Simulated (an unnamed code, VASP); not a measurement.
**Two plane-wave programs on TlCl**

```
Tl Cl
1.0
     3.94902    0.00000    0.00000
     0.00000    3.83400    0.00000
     0.00000    0.00000    3.83400
Tl Cl
1 1
Direct
  0.00000 0.00000 0.00000
  0.50000 0.50000 0.50000
```

Change from the starting cell: strain +0.0300 x Voigt [1, 0, 0, 0, 0, 0], atoms carried along.

Alike in both runs: task single point; functional PBE; dispersion D3(BJ); k mesh 8 × 8 × 8; occupations gaussian, width 0.05 eV; no spin polarisation.

|  | VASP | unnamed code |
| --- | --- | --- |
| version | VASP 6.6.1 | unnamed code |
| potentials or method | VASP PAW PBE potentials, release 64 (Tl_d, Cl) | scalar-relativistic, plane waves, PAW |
| plane-wave cutoff (eV) | 520 | 420 |
| valence electrons in the cell | 20 | 20 |

```csv
,VASP,unnamed code,unnamed code less VASP
gap on the k mesh at the Fermi level (eV),2.06,2.05,-0.007
least direct gap on the mesh (eV),2.11,2.10,-0.007
pressure (GPa),2.2,2.2,+0.06
largest component of the traceless stress (GPa),0.69,0.69,-0.001
```

The unnamed code warned: «dispersion_switch_in_reach».

Caveats: spin-orbit coupling is left out, which as a rule narrows the gap of such compounds by several tenths of an eV. A k mesh can miss the band edges.
